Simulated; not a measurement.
Computed with DFT PBE, scalar-relativistic, plane waves, PAW. All cells share a 420 eV cutoff and Γ-centred k meshes spaced at most 0.3 Å⁻¹ (0.19 for metals, 2π included).

These are static lattice energies at zero pressure. Larger cells and other orderings weren't all tried, so the list isn't exhaustive. For metals, differences of a few meV/atom aren't resolved. No run is spin-polarised.

5 distinct structures were compared, and only named types are asked about.

(1) Which is lower for RuN2, the marcasite or the beta-cristobalite structure, and by how much?

(2) Which is lower for RuN2, the fluorite or the marcasite structure, and by how much?

(3) Which is lower for RuN2, the fluorite or the beta-cristobalite structure, and by how much?

Results:

(1) The marcasite structure, by 396 meV/atom. It takes 9.1 Å³/atom against 24.3.

(2) The marcasite structure, by 712 meV/atom. It takes 9.1 Å³/atom against 9.4.

(3) The beta-cristobalite structure, by 316 meV/atom. It takes 24.3 Å³/atom against 9.4.

Timing: 8 of the runs behind this (inputs of 2 to 6 atoms) took 22 s to 11 min of wall time each (median 97 s), on 1 to 2 threads of Arm Neoverse V1 or Intel Xeon at 2.5 GHz (Skylake/Cascade Lake), where recorded. Some hosts were shared with other jobs. The program was a development build.
